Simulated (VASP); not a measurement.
The system is CsI.

```xyz
2
Lattice="0.0000 3.9051 3.9051 3.9051 0.0000 3.9051 3.9051 3.9051 0.0000" Properties=species:S:1:pos:R:3 pbc="T T T"
Cs    0.0000    0.0000    0.0000
I     3.9051    3.9051    3.9051
```

The cell comes from a database or a generator and needn't be the stable form of this composition.

- Program: VASP 6.6.1
- Task: single point
- Functional: PBE
- Potentials or basis: VASP PAW PBE potentials, release 64 (Cs_sv, I)
- Cutoff: 520 eV
- k mesh: 6 × 6 × 6
- Occupations: fermi-dirac, width 0.05 eV
- Spin: no spin polarisation

On this cell: pressure 0.2 GPa; largest force zero by symmetry; band gap on the k mesh 3.90 eV, direct.

The same run follows on a disturbed copy (atoms moved at random, drawn with an rms of 0.05 Å):

```
Cs I
1.0
     0.00000    3.90508    3.90508
     3.90508    0.00000    3.90508
     3.90508    3.90508    0.00000
Cs I
1 1
Direct
  0.00110 0.00043 0.98886
  0.51147 0.49353 0.49379
```

Question: What changes?

Answer: The energy moves by +0.7 meV/atom; pressure 0.2 GPa; largest force 0.048 eV/Å; band gap on the k mesh 3.90 eV, direct.

Forces on the atoms (eV/Å):
```
Cs  -0.006  0.047  0.011
I    0.006 -0.047 -0.011
```

Caveats: spin-orbit coupling is left out, which moves the levels of the heavy elements.

Run times: of two timed runs behind this (PBE single point; inputs of 2 atoms), the shorter took 36 s of wall time and the longer 4.4 min, on one MPI rank of Intel Xeon Platinum 8488C (Sapphire Rapids). Launch command: `mpirun -np 1 vasp_std > vasp.out`. The hosts were shared with other jobs.
